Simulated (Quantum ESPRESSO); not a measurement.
A run of Quantum ESPRESSO 7.5 is set up as follows.

Contents of pw.in:

```
&CONTROL
  calculation = 'scf'
  prefix = 'pwscf'
  outdir = './tmp'
  pseudo_dir = './pseudo'
  tprnfor = .true.
  tstress = .true.
  disk_io = 'low'
/
&SYSTEM
  ibrav = 0
  nat = 2
  ntyp = 1
  ecutwfc = 55
  ecutrho = 440
  nbnd = 20
  occupations = 'smearing'
  smearing = 'fd'
  degauss = 0.00367493
/
&ELECTRONS
  conv_thr = 4d-10
  electron_maxstep = 120
  mixing_beta = 0.5
/
ATOMIC_SPECIES
Ta   180.9479 Ta_pbe_v1.uspp.F.UPF
CELL_PARAMETERS angstrom
   0.0000000000   -3.3025600000    0.0000000000
  -3.3025600000    0.0000000000    0.0000000000
   0.0000000000    0.0000000000   -3.3025600000
ATOMIC_POSITIONS crystal
Ta     0.5946212400    0.4298517200    0.3880863600
Ta     0.9053787600    0.0701482800    0.1119136400
K_POINTS automatic
8 8 8 0 0 0
```

File pp_density.in:

```
&INPUTPP
  prefix = 'pwscf'
  outdir = './tmp'
  filplot = 'density.dat'
  plot_num = 0
/
&PLOT
  nfile = 1
  filepp(1) = 'density.dat'
  iflag = 3
  output_format = 6
  fileout = 'density.cube'
/
```

pp_potential.in

```
&INPUTPP
  prefix = 'pwscf'
  outdir = './tmp'
  filplot = 'potential.dat'
  plot_num = 11
/
&PLOT
  nfile = 1
  filepp(1) = 'potential.dat'
  iflag = 3
  output_format = 6
  fileout = 'potential.cube'
/
```

Potentials or basis: SSSP 1.3 efficiency PBE.

The run is started by

```bash
$ OMP_NUM_THREADS=1 pw.x -in pw.in > pw.out
$ OMP_NUM_THREADS=1 pp.x -in pp_density.in > pp_density.out
$ OMP_NUM_THREADS=1 pp.x -in pp_potential.in > pp_potential.out
```

Question: Predict the pressure.

Answer: 96.3 GPa.

Question: What does it give for the band gap on the k mesh?

Answer: None (metal or under the smearing width).

Question: Predict the largest force.

Answer: 31.493 eV/Å.

Forces on the atoms (eV/Å):
```
Ta  -19.791  17.756 -16.877
Ta   19.791 -17.756  16.877
```

Caveat: the pressure on the cell as given is tens of GPa; forces of over 1 eV/Å show positions far from the minimum, so gaps and moduli don't describe the material at rest. The run has no spin-orbit coupling, so splittings on Ta are missing.

The PBE single point behind this (2 atoms in its input) took 84 s (wall time) on one thread of Intel Xeon Platinum 8375C (Ice Lake). The host was shared with other jobs.
